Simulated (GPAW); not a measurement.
# MnN (F-43m) in GPAW: a series of runs

The runs below take MnN through single point, with PBE+U.

Everything below comes from runs of GPAW 26.7.0. Logs are shortened: lines on timing, memory, paths and dates and some standing lists are left out, and cuts for length are marked. The log counts tension as positive stress, the text compression.

## Step 1: The crystal as given

The structure is cubic, space group F-43m (No. 216). The conventional cell has a = 4.231 Å, b = 4.231 Å, c = 4.231 Å, α = 90.00°, β = 90.00°, γ = 90.00°. Mn (site symmetry -43m) has 4 N at 1.83 Å as nearest neighbours. N (site symmetry -43m) is surrounded by 4 Mn at 1.83 Å.

Measurements of this composition are mostly on another form, of space group No. 139.

## Step 2: Single point, PBE+U, collinear spin, ferromagnetic start

The input, run.py:

```python
from ase import Atoms
from ase.dft.bandgap import bandgap
from ase.io import write
from ase.units import Bohr, GPa
from gpaw import GPAW, PW
from gpaw.elf import elf_from_dft_calculation

atoms = Atoms(['Mn', 'N'],
              cell=[[0.0, 2.11546901, 2.11546901],
                    [2.11546901, 0.0, 2.11546901],
                    [2.11546901, 2.11546901, 0.0]],
              scaled_positions=[[0.0, 0.0, 0.0],
                                [0.75, 0.75, 0.75]],
              pbc=True)
atoms.set_initial_magnetic_moments([4.0, 0.0])

calc = GPAW(mode=PW(800),
            xc='PBE',
            kpts={'size': (8, 8, 8), 'gamma': True},
            occupations={'name': 'fermi-dirac', 'width': 0.05},
            setups={'Mn': ':d,6.0'},
            nbands=20,
            convergence={'density': 1e-05, 'energy': 1e-05},
            maxiter=150,
            txt='gpaw.txt')
atoms.calc = calc
energy = atoms.get_potential_energy()
forces = atoms.get_forces()
stress = atoms.get_stress()
calc.write('gs.gpw')
write('result.traj', atoms)
print(f'Energy: {energy:.6f} eV')
print('Forces (eV/A):')
print(forces.round(4))
print('Stress (GPa):', (stress / GPa).round(3))
print('Moments:', calc.get_magnetic_moments().round(3))
print('Fermi level:', round(calc.get_fermi_level(), 4), 'eV')
print(f'Gap: {bandgap(calc)[0]:.4f} eV, direct: {bandgap(calc, direct=True)[0]:.4f} eV')

# fields on the real-space grid
write('density.cube', atoms, data=calc.get_pseudo_density() * Bohr**3)
write('potential.cube', atoms, data=calc.get_electrostatic_potential())
write('spin.cube', atoms, data=(calc.get_pseudo_density(spin=0) - calc.get_pseudo_density(spin=1)) * Bohr**3)
write('elf.cube', atoms, data=elf_from_dft_calculation(calc).data)
```

Potentials or basis: GPAW PAW data sets (gpaw-data 1.2.1), pw.

On the command line:

```
$ OMP_NUM_THREADS=1 python run.py
```

gpaw.txt:

```text
__  _  _
 | _ |_)|_||  |
 |__||  | ||/\| - 26.7.0

Input parameters:
  mode=PW(ecut=800.0),
  convergence={'density': 1e-05, 'energy': 1e-05},
  kpts=MonkhorstPack(size=(8, 8, 8), gamma=True),
  maxiter=150,
  nbands=20,
  occupations=Occupations(name='fermi-dirac', width=0.05),
  setups={'Mn': ':d,6.0'},
  xc=XC(name='PBE')

Diagonalizing LCAO Hamiltonian
Converting LCAO to pw mode

                 N

       Mn

Atoms  # Å, Bohr magnetons
|   | symbol |        x |        y |        z |    initial magnetic moments |
|---|--------|----------|----------|----------|-----------------------------|
| 0 |     Mn | 0.000000 | 0.000000 | 0.000000 | ( 0.0000,  0.0000,  4.0000) |
| 1 |      N | 3.173204 | 3.173204 | 3.173204 | ( 0.0000,  0.0000,  0.0000) |

Unit cell  # Å
| periodic |        x |        y |        z |  lengths |    angles |
|----------|----------|----------|----------|----------|-----------|
|      yes | 0.000000 | 2.115469 | 2.115469 | 2.991725 | 60.000000 |
|      yes | 2.115469 | 0.000000 | 2.115469 | 2.991725 | 60.000000 |
|      yes | 2.115469 | 2.115469 | 0.000000 | 2.991725 | 60.000000 |

Number of symmetries: 24
Symmetry operations  # r_c * U_cc + t_c -> r_c
|    | kind |            matrix            |
|----|------|------------------------------|
|  0 |  E   |  1, 0, 0,  0, 1, 0,  0, 0, 1 |
|  1 |  σ   |  1, 0, 0,  0, 0, 1,  0, 1, 0 |
|  2 |  σ   |  1, 0,-1,  0, 1,-1,  0, 0,-1 |
|  3 |  C3  |  1, 0,-1,  0, 0,-1,  0, 1,-1 |
|  4 |  C3  |  1,-1, 0,  0,-1, 1,  0,-1, 0 |
|  5 |  σ   |  1,-1, 0,  0,-1, 0,  0,-1, 1 |
|  6 |  σ   |  0, 1, 0,  1, 0, 0,  0, 0, 1 |
|  7 |  C3  |  0, 1, 0,  0, 0, 1,  1, 0, 0 |
|  8 |  C2  |  0, 1,-1,  1, 0,-1,  0, 0,-1 |
|  9 |  S4  |  0, 1,-1,  0, 0,-1,  1, 0,-1 |
| 10 |  C3  |  0, 0, 1,  1, 0, 0,  0, 1, 0 |
| 11 |  σ   |  0, 0, 1,  0, 1, 0,  1, 0, 0 |
| 12 |  S4  |  0, 0,-1,  1, 0,-1,  0, 1,-1 |
| 13 |  C3  |  0, 0,-1,  0, 1,-1,  1, 0,-1 |
| 14 |  S4  |  0,-1, 1,  1,-1, 0,  0,-1, 0 |
| 15 |  C2  |  0,-1, 1,  0,-1, 0,  1,-1, 0 |
| 16 |  C3  |  0,-1, 0,  1,-1, 0,  0,-1, 1 |
| 17 |  S4  |  0,-1, 0,  0,-1, 1,  1,-1, 0 |
| 18 |  S4  | -1, 1, 0, -1, 0, 1, -1, 0, 0 |
| 19 |  C3  | -1, 1, 0, -1, 0, 0, -1, 0, 1 |
| 20 |  C3  | -1, 0, 1, -1, 1, 0, -1, 0, 0 |
| 21 |  S4  | -1, 0, 1, -1, 0, 0, -1, 1, 0 |
| 22 |  σ   | -1, 0, 0, -1, 1, 0, -1, 0, 1 |
| 23 |  C2  | -1, 0, 0, -1, 0, 1, -1, 1, 0 |

BZ-sampling:
  Number of BZ points: 512
  Number of IBZ points: 29

  Monkhorst-Pack size: [8, 8, 8]
  Monkhorst-Pack shift: [0.0625, 0.0625, 0.0625]

K-points  # in reciprocal-cell coordinates
|     |                                coordinates |     weight |
|-----|--------------------------------------------|------------|
|   0 | (  0.00000000,   0.00000000,   0.00000000) | 0.00195312 |
|   1 | (  0.12500000,   0.12500000,   0.00000000) | 0.01171875 |
|   2 | (  0.12500000,   0.12500000,   0.12500000) | 0.01562500 |
|   3 | (  0.25000000,   0.12500000,   0.12500000) | 0.02343750 |
|   4 | (  0.25000000,   0.25000000,   0.00000000) | 0.01171875 |
|   5 | (  0.25000000,   0.25000000,   0.12500000) | 0.04687500 |
|   6 | (  0.25000000,   0.25000000,   0.25000000) | 0.01562500 |
|   7 | (  0.37500000,   0.25000000,  -0.37500000) | 0.04687500 |
|   8 | (  0.37500000,   0.25000000,   0.12500000) | 0.04687500 |
|   9 | (  0.37500000,   0.25000000,   0.25000000) | 0.04687500 |
| ... |                                            |            |
|  28 | (  0.50000000,   0.50000000,   0.50000000) | 0.00781250 |

Plane wave coefficients: 982
Cutoff: 800.0 eV

Spin-components: 2 (collinear spins)
Bands:           20
Projectors:      11
Spin-degeneracy: 1
Datatype:        complex128

Parallelization:
  kpt:    1
  domain: 1
  band:   1

Density:
  Valence electrons: 20.0
  Components: 2
  Grid points: [20 20 20]
  Charge: 0.0  # |e|

Potential:
  Grid points: [20 20 20]

species:
  Mn:
    name:    Manganese
    Z:       25.0
    valence: 15
    core:    10
    charge:  0.0  # [|e|]
    Hubbard: {U: 6.0,  # eV
              l: 2,
              scale: True}
    compensation charges:
      type: gauss
      rc: 0.38  # [Å]
      lmax: 2
    cutoffs:
      filter: 2.14  # [Å]
      core: 0.86  # [Å]
    projectors
    | kind |    occ | energy [eV] | rcut [Å] |
    |------|--------|-------------|----------|
    |   3s |  2.000 |     -85.859 |    1.275 |
    |   4s |  2.000 |      -5.106 |    1.275 |
    |   3p |  6.000 |     -54.597 |    1.281 |
    |   4p |  0.000 |      -1.371 |    1.281 |
    |   3d |  5.000 |      -6.771 |    1.138 |
    |    d |        |      20.441 |    1.138 |

    Using partial waves for Mn as LCAO basis

  N:
    name:    Nitrogen
    Z:       7.0
    valence: 5
    core:    2
    charge:  0.0  # [|e|]
    compensation charges:
      type: gauss
      rc: 0.18  # [Å]
      lmax: 2
    cutoffs:
      filter: 1.11  # [Å]
      core: 0.96  # [Å]
    projectors
    | kind |    occ | energy [eV] | rcut [Å] |
    |------|--------|-------------|----------|
    |   2s |  2.000 |     -18.583 |    0.603 |
    |   2p |  3.000 |      -7.089 |    0.529 |
    |    s |        |       8.629 |    0.603 |
    |    p |        |      20.123 |    0.529 |
    |    d |        |       0.000 |    0.577 |

    Using partial waves for N as LCAO basis

Reference energy: -32995.809577  # eV

eigensolver:
  PPCG
  Converge bands: occupied
  niter=2

density mixing:
  MSR1-Mixer
  Pratt-step length: 0.05
  Maximum mixing coefficient: 0.75
  Old densities: 10
  SVD Regularization: 0.005
  Good broyden scale: 1.0
  Trust region scale: 1.0
  Backstep threshold: 4.0
  History deletion threshold: 6.0
  Fourier metric: weight=20.0, sigma=0.015

occupation numbers:
  Fermi-Dirac:
    width: 0.0500  # eV

poisson solver:
  ecut: 6400.0  # eV

xc functional:
  name: PBE with 2 nearest neighbor stencil

convergence criteria:
- Maximum integral of absolute [dens]ity change: 1e-05 electrons / valence electron
- Maximum [total energy] change in last 3 cyles: 1e-05 eV / valence electron
- Maximum integral of absolute [eigenst]ate change: 4e-08 eV^2 / valence electron
maximum number of iterations: 150

SCF iterations
|iter     | |      energy | eigst |  dens |  magmom |
|---------|-|-------------|-------|-------|---------|
|iter:   1| |  -16.160586 | +0.12 |       |  +4.0040|
|iter:   2| |  -15.624998 | -2.01 | -0.86 |  +4.0038|
|iter:   3| |  -14.389516 | -0.88 | -0.91 |  +4.0019|
|iter:   4| |  -14.434558 | -3.03 | -1.41 |  +3.9945|
|iter:   5| |  -14.453461 | -3.26 | -1.71 |  +3.9833|
|iter:   6| |  -14.458755 | -3.98 | -2.07 |  +3.9732|
|iter:   7| |  -14.459203 | -4.85 | -2.70 |  +3.9769|
|iter:   8| |  -14.459294 | -5.69 | -3.15 |  +3.9809|
|iter:   9| |  -14.459313c| -6.59 | -3.68 |  +3.9832|
|iter:  10| |  -14.459316c| -7.45c| -4.33 |  +3.9838|
|iter:  11| |  -14.459317c| -7.96c| -4.87 |  +3.9840|
|iter:  12| |  -14.459317c| -8.91c| -5.61c|  +3.9840|

Converged in 12 steps
Energy contributions relative to reference atoms: (reference = -32995.809577)

Energy contributions:
  Kinetic:          57.051178
  Coulomb:         -47.821550
  Zero:              0.110595
  External:          0.000000
  Xc:              -23.796039
  Entropy:          -0.007002
  Spinorbit:         0.000000
  ----------------------------
  Free energy:     -14.462818
  Extrapolated:    -14.459317

dipole moment: (-8.182713, -8.182713, -8.182713)  # |e|*Ang

Total magnetic moment: (0.000000, 0.000000, 3.984004)

Local magnetic moments
|        x |        y |         z |
|----------|----------|-----------|
| 0.000000 | 0.000000 |  4.000026 |  # Mn   0
| 0.000000 | 0.000000 | -0.111926 |  # N    1

Fermi level: 10.392
Eigenvalues  # (at kpt = [0.000, 0.000, 0.000])
| band index |      eig [eV] | occ [0-1] |      eig [eV] | occ [0-1] |
|------------|---------------|-----------|---------------|-----------|
|          0 |       -71.280 |     1.000 |       -66.815 |     1.000 |
|          1 |       -40.066 |     1.000 |       -35.696 |     1.000 |
|          2 |       -40.066 |     1.000 |       -35.696 |     1.000 |
|          3 |       -40.066 |     1.000 |       -35.696 |     1.000 |
|          4 |        -7.100 |     1.000 |        -7.028 |     1.000 |
|          5 |         1.802 |     1.000 |         5.677 |     1.000 |
[... 9 lines left out ...]
|         15 |        25.418 |     0.000 |        26.739 |     0.000 |
|         16 |        25.418 |     0.000 |        26.739 |     0.000 |
|        ... |               |           |               |           |
|         19 |        31.291 |     0.000 |        33.838 |     0.000 |

No gap
No difference between direct/indirect transitions

Forces  # eV/Ang
|       x |       y |       z |
|---------|---------|---------|
| 0.00000 | 0.00000 | 0.00000 |  # Mn   0
| 0.00000 | 0.00000 | 0.00000 |  # N    1

Stress tensor  # eV/Ang^3
|         x |         y |         z |
|-----------|-----------|-----------|
| -0.562018 | -0.000000 | -0.000000 |
| -0.000000 | -0.562018 |  0.000000 |
| -0.000000 |  0.000000 | -0.562018 |

# Writing to gs.gpw (mode='')
```

stdout:

```text
Energy: -14.459317 eV
Forces (eV/A):
[[0. 0. 0.]
 [0. 0. 0.]]
Stress (GPa): [-90.045 -90.045 -90.045   0.     -0.     -0.   ]
Moments: [ 4.    -0.112]
Fermi level: 10.3925 eV
Gap: 0.0000 eV, direct: 0.0000 eV
```

Run time: 20 s. Hardware: 1 thread of Arm Neoverse V2, shared host; peak memory 0.17 GiB.

What came out:

```
Free energy            : -14.4628 eV
Pressure               : 90.0 GPa
Band gap on the k mesh : none (metal or under the smearing width)
Net moment             : 3.98 μB per cell
Site moments           : Mn +4.00; N -0.11 μB
```

Levels at points of the mesh, in eV from the Fermi level:
Spin up:
```
           k point  band 9  band 10  band 11  band 12  band 13  band 14  band 15  band 16
(0.00, 0.00, 0.00)   -6.12    -6.12     2.50     2.50     2.50     2.56    15.03    15.03
(0.50, 0.50, 0.00)   -5.65    -5.57    -2.63    -2.05    -2.05     6.04    10.86    14.93
(0.50, 0.50, 0.50)   -5.59    -5.59    -3.92     0.77     0.77     7.45     9.24    14.06
```
Spin down:
```csv
k point,band 5,band 6,band 7,band 8,band 9,band 10,band 11,band 12
"(0.00, 0.00, 0.00)",-17.42,-4.72,-4.72,-4.72,3.46,3.79,3.79,7.44
"(0.50, 0.50, 0.00)",-15.10,-7.14,-3.94,-3.94,-0.03,4.17,4.56,4.56
"(0.50, 0.50, 0.50)",-15.64,-7.12,-4.31,-4.31,3.24,4.07,4.07,5.68
```

Caveat: the pressure on the cell as given is tens of GPa; a cell with one magnetic atom can't hold antiferromagnetic order, which such compounds often take. The state reached can hang on the start; a lower one may exist.

[end of part 1 of 2]
